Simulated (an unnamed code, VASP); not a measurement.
## One calculation of Mg3ZnO4, two programs

The input INCAR:

```
PREC     = Accurate       # precision mode
ENCUT    = 520            # plane-wave cutoff, eV
EDIFF    = 1E-6           # SCF threshold, eV
ISMEAR   = 0              # smearing method
SIGMA    = 0.1            # smearing width, eV
LREAL    = False          # projectors in reciprocal space
LASPH    = True           # aspherical terms in the spheres
NELM     = 100            # most SCF steps
ALGO     = Fast           # electronic algorithm
ISIF     = 2              # what is computed and relaxed
LWAVE    = False          # write WAVECAR
LCHARG   = False          # write CHGCAR
GGA      = PS             # functional
NBANDS   = 31             # bands
```

Contents of KPOINTS:

```
regular mesh
0
Gamma
  9 9 9
```

File POSCAR:

```
Mg3ZnO4
1.0
    1.5127971401      0.8734138361      9.8561544949
   -1.5127971401      0.8734138361      9.8561544949
    0.0000000000     -1.7468276722      9.8561544949
Mg Zn O
3 1 4
Direct
    0.7502220000      0.7502220000      0.7502220000
    0.5000000000      0.5000000000      0.5000000000
    0.2497780000      0.2497780000      0.2497780000
    0.0000000000      0.0000000000      0.0000000000
    0.8749290000      0.8749290000      0.8749290000
    0.6234830000      0.6234830000      0.6234830000
    0.3765170000      0.3765170000      0.3765170000
    0.1250710000      0.1250710000      0.1250710000
```

Input for the unnamed code:

```yaml
crystal:
  lattice:
    - [1.5127971401, 0.8734138361, 9.8561544949]
    - [-1.5127971401, 0.8734138361, 9.8561544949]
    - [0.0, -1.7468276722, 9.8561544949]
  atoms:
    - { symbol: Mg, position: [0.750222, 0.750222, 0.750222] }
    - { symbol: Mg, position: [0.5, 0.5, 0.5] }
    - { symbol: Mg, position: [0.249778, 0.249778, 0.249778] }
    - { symbol: Zn, position: [0.0, 0.0, 0.0] }
    - { symbol: O, position: [0.874929, 0.874929, 0.874929] }
    - { symbol: O, position: [0.623483, 0.623483, 0.623483] }
    - { symbol: O, position: [0.376517, 0.376517, 0.376517] }
    - { symbol: O, position: [0.125071, 0.125071, 0.125071] }
basis:
  ecutwfc: 420
kpoints:
  mp_grid: { grid: [9, 9, 9] }
hamiltonian:
  xc: pbesol
scf:
  occupations: { method: gaussian, width: 0.1 }
output:
  forces: true
  stress: true
  eigenvalues: true
```

The cell comes from a database or a generator and needn't be the stable form of this composition.

Alike in both runs: task single point; functional PBEsol; k mesh 9 × 9 × 9; occupations gaussian, width 0.1 eV; no spin polarisation.

```csv
,VASP,unnamed code
version,VASP 6.6.1,unnamed code
potentials or method,"VASP PAW PBE potentials, release 64 (Mg, Zn, O)","scalar-relativistic, plane waves, PAW"
plane-wave cutoff (eV),520,420
valence electrons in the cell,42,66
```

```tsv
	VASP	unnamed code	unnamed code less VASP
gap on the k mesh at the Fermi level (eV)	3.03	3.04	+0.015
least direct gap on the mesh (eV)	3.05	3.07	+0.015
pressure (GPa)	-5.4	-5.2	+0.16
largest component of the traceless stress (GPa)	0.05	0.05	+0.004
rms of the force components (eV/Å)	0.033	0.052	+0.0184
```

Atom by atom the forces differ by 0.020 eV/Å (rms over components). The functional is the same, so the differences come from potentials, cutoffs and numerics. The two sets of potentials don't hold the same shells in valence.

Caveats: the PAW data sets were made with another functional, which shifts forces and pressure a little (VASP); an odd mesh through Γ misses points on the zone boundary, where band edges often lie. PBEsol gaps usually lie below the measured ones, often by a third to a half.
